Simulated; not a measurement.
The system is AlAs.

```xyz
2
Lattice="0.0000 2.8304 2.8304 2.8304 0.0000 2.8304 2.8304 2.8304 0.0000" Properties=species:S:1:pos:R:3 pbc="T T T"
As    4.2456    4.2456    4.2456
Al    0.0000    0.0000    0.0000
```

Program: an electronic-structure code. Alike in all runs: potentials or basis built-in PAW; cell as given; cutoff (eV) 420.

Problem. Order these runs on this cell by their band gap on the k mesh, lowest first.
A. level PBEsol; spin SOC, no magnetisation; k mesh 6 × 6 × 6; smearing fermi-dirac 0.05 eV; points for each segment of the path 14
B. level BLYP; spin off; k mesh 8 × 8 × 8; smearing fermi-dirac 0.05 eV; points for each segment of the path 14
C. level PBE; spin off; k mesh 8 × 8 × 8; smearing gaussian 0.018 eV

Solution. A (1.23 eV), C (1.44 eV), B (1.70 eV).

A k mesh can miss the band edges.

Time and hardware: 3 timed runs behind this (inputs of 2 atoms) took 4.2 to 25 s of wall time each, on 2 threads of Intel Xeon at 2.5 GHz (Skylake/Cascade Lake). The hosts were shared, so the times are rough. The program was a development build.
